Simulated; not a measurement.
Crystal: ThTe.

```
Th Te
1.0
     3.83800    0.00000    0.00000
     0.00000    3.83800    0.00000
     0.00000    0.00000    3.83800
Th Te
1 1
Direct
  0.50000 0.50000 0.50000
  0.00000 0.00000 0.00000
```

Base run:

- Program: an electronic-structure code
- Functional: r2SCAN
- Potentials or basis: built-in PAW
- Cutoff: 500 eV
- Density cutoff: 2000 eV
- k mesh: 7 × 7 × 7
- Occupations: fermi-dirac, width 0.05 eV
- Spin: no spin polarisation

Its results: band gap on the k mesh none (metal or under the smearing width); pressure 1.9 GPa.

**Question.** The run is repeated on the same cell with these changes: functional from r2SCAN to BLYP; cutoff from 500 eV to 420 eV; density cutoff from 2000 eV to 1680 eV. What comes out?

**Answer.** Band gap on the k mesh none (metal or under the smearing width); pressure 7.1 GPa.

Caveats: spin-orbit coupling is left out, which moves the levels of the heavy elements; the PAW data sets come from PBE, with cores solved anew for the run's functional, which leaves a small shift of forces and pressure; the magnetic or orbital state may not be the lowest (some runs); the potentials were made for another functional, which shifts forces and pressure (some runs).

Not every run made on this cell is shown here.

Wall time of the runs with 2 atoms in the input: BLYP band structure, 1.8 s; r2SCAN band structure, 3.7 s. They ran on 2 threads of Arm Neoverse V2. Each time covers all that its run computed. The hosts were shared, so the times are rough. The program was a development build.
